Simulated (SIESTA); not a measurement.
CdTe under changes of volume

One of the cells (36.041 Å³/atom); the others are scaled copies at fixed shape and fractional positions:

```xyz
4
Lattice="4.6640 0.0000 0.0000 -2.3320 4.0391 0.0000 0.0000 0.0000 7.6528" Properties=species:S:1:pos:R:3 pbc="T T T"
Te    2.3320    1.3464    6.6934
Te    0.0000    2.6927    2.8670
Cd    2.3320    1.3464    3.8292
Cd    0.0000    2.6927    0.0028
```

Measurements of this composition are mostly on another form, of space group No. 216.

* Program: SIESTA 5.4.2
* Functional: PBE
* Potentials or basis: PseudoDojo 0.4 standard (PBE files)
* Basis: DZP (energy shift 0.002 Ry)
* Grid cutoff: 800 Ry
* Energy shift: 0.002 Ry
* k mesh: 7 × 7 × 4
* Occupations: fermi-dirac, width 0.05 eV
* Spin: no spin polarisation

```tsv
volume (Å³/atom)	energy over the lowest point (meV/atom)	pressure (GPa)	gap on the mesh (eV)	largest force (eV/Å)
33.214	35.67	4.1	1.20	0.005
33.921	?	?	?	?
34.628	9.26	1.9	1.03	0.000
36.041	0.00	0.3	0.87	0.005
36.748	0.54	-0.5	0.80	0.006
37.454	4.30	-1.2	0.73	0.011
```

What does the run at 33.921 Å³/atom give?

Energy over the lowest point 19.94 meV/atom; pressure 3.0 GPa; gap on the mesh 1.12 eV; largest force 0.005 eV/Å.

Worked out: A Birch-Murnaghan fit of order 3 (a polynomial in V^(-2/3)) to the other rows has its minimum at 36.25 Å³/atom with B0 = V·E''(V) = 38 GPa and B' = 4.7 at fixed shape and positions, which overstates the stiffness. It gives 20.09 meV/atom at 33.921 Å³/atom, against the run's 19.94, and -dE/dV = 3.0 GPa, against 3.0. A straight line through the other rows of the gap, of slope -3.92 eV per unit of ln V (its deformation potential), gives 1.11 eV, against the run's 1.12.

Energies are extrapolated to zero smearing.

Caveats: semicore shells carry a single zeta, which can move pressures by several GPa and volumes by a few percent; spin-orbit coupling is left out, which moves the levels of the heavy elements; an odd mesh through Γ misses points on the zone boundary, where band edges often lie; the basis of atomic orbitals isn't converged, which shifts pressures, moduli and gaps.

Time and hardware: 6 timed runs behind this (PBE single point; inputs of 4 atoms) needed 47 to 52 s of wall time each (median 49 s), on one thread of Arm Neoverse V2. Launch command of the longest: `siesta < CdTe.fdf > CdTe.out 2>&1`. The hosts were shared with other jobs, which can slow a run.
